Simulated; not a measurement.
# ¹⁷O NMR of the central transition in KNaWO₂F₄

Cell: a Materials Project structure (computed, not necessarily an observed phase).

```
CELL_PARAMETERS angstrom
6.16969 0.00000 0.00000
0.00000 6.16969 0.00000
0.00000 0.00000 8.39346
ATOMIC_POSITIONS crystal
K 0.50000 0.50000 0.00000
K 0.00000 0.00000 0.00000
Na 0.00000 0.50000 0.72628
Na 0.50000 0.00000 0.27372
W 0.00000 0.50000 0.24113
W 0.50000 0.00000 0.75887
O 0.00000 0.50000 0.45572
O 0.50000 0.00000 0.54428
O 0.00000 0.50000 0.01833
O 0.50000 0.00000 0.98167
F 0.22617 0.27383 0.23232
F 0.77383 0.27383 0.23232
F 0.22617 0.72617 0.23232
F 0.77383 0.72617 0.23232
F 0.27383 0.22617 0.76768
F 0.72617 0.22617 0.76768
F 0.27383 0.77383 0.76768
F 0.72617 0.77383 0.76768
```

Atom numbers follow the list; atoms alike are taken as one site, whose name carries the number of the first.

Method: Kohn–Sham DFT, PBE, plane waves and PAW, scalar-relativistic, 420 eV cutoff, Γ-centred 4×4×3 k-points, Fermi–Dirac smearing 0.02 eV.

¹⁷O has I = 5/2 and Q = -25.58 mb (Pyykkö 2018); at 16.4 T its Larmor frequency is ν₀ = 94.7 MHz. Only the quadrupole interaction is simulated: positions count from each site's isotropic chemical shift, and J coupling is left out, as are shift anisotropy and dipolar coupling, which fast spinning averages.

**Question.** Simulate the second-order pattern (fast magic-angle spinning, Gaussian broadening 0.03 kHz) of site O9 (1 W at 1.87 Å; also 1 Na at 2.45 Å, 4 K at 3.09 Å).

**Answer.** The calculation gives C_Q = 2.79 MHz and η = 0.00, so ν_Q = 0.419 MHz and the centre of gravity lies at -5.21 ppm (-0.494 kHz).

(offset (kHz), height): (-1.277, 0), (-1.227, 4), (-1.176, 6), (-1.126, 6), (-1.076, 6), (-1.025, 7), (-0.975, 7), (-0.924, 7), (-0.874, 8), (-0.824, 8), (-0.773, 82), (-0.723, 73), (-0.672, 53), (-0.622, 47), (-0.572, 44), (-0.521, 43), (-0.471, 43), (-0.420, 45), (-0.370, 48), (-0.320, 53), (-0.269, 64), (-0.219, 100), (-0.169, 88), (-0.118, 0)

An axis of threefold or higher order runs through O9, so V_zz lies along it and η is zero.

The largest force is 1.0 eV/Å, so the atoms aren't at the calculated equilibrium and relaxing them would move these values. Without spin–orbit coupling the gradients at and beside W can be off by some per cent, at some sites by more.

Hardware: 1 thread of Intel Xeon 6975P-C (Granite Rapids) (x86_64; 2 cores open to the job, memory cap 2.5 GiB, no GPU), a shared host with a load of 0.1 a core. Wall time 17 s, CPU time 17 s, peak memory 0.83 GiB.
